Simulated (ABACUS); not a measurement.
**AlAs: single point with SCAN**

AlAs:

```
As Al
1.0
     0.00000    2.83040    2.83040
     2.83040    0.00000    2.83040
     2.83040    2.83040    0.00000
As Al
1 1
Direct
  0.75000 0.75000 0.75000
  0.00000 0.00000 0.00000
```

| Item | Value |
| --- | --- |
| Program | ABACUS 3.10.1 |
| Task | single point |
| Functional | SCAN |
| Potentials or basis | SG15 ONCV 1.2 PBE |
| Cutoff | 1320 eV |
| Density cutoff | 5279 eV |
| Basis | plane waves |
| k mesh | 5 × 5 × 5 |
| Occupations | fermi-dirac, width 0.05 eV |
| Spin | no spin polarisation |

* Pressure: 0.9 GPa
* Band gap on the k mesh: 1.90 eV, indirect (least direct gap 2.53 eV)

Levels at points of the mesh, in eV from the valence-band top:
```tsv
k point	band 5	band 6	band 7	band 8	band 9	band 10	band 11	band 12
(0.00, 0.00, 0.00)	-12.44	0.00	0.00	0.00	2.53	4.67	4.67	4.67
```

Run time: 9.1 s on 4 MPI ranks on AMD EPYC 9R45 96-Core Processor (Zen 5) (shared host), peak memory 0.44 GiB a rank.

Caveat: the potentials were made for another functional, which shifts forces and pressure; an odd mesh through Γ misses points on the zone boundary, where band edges often lie.
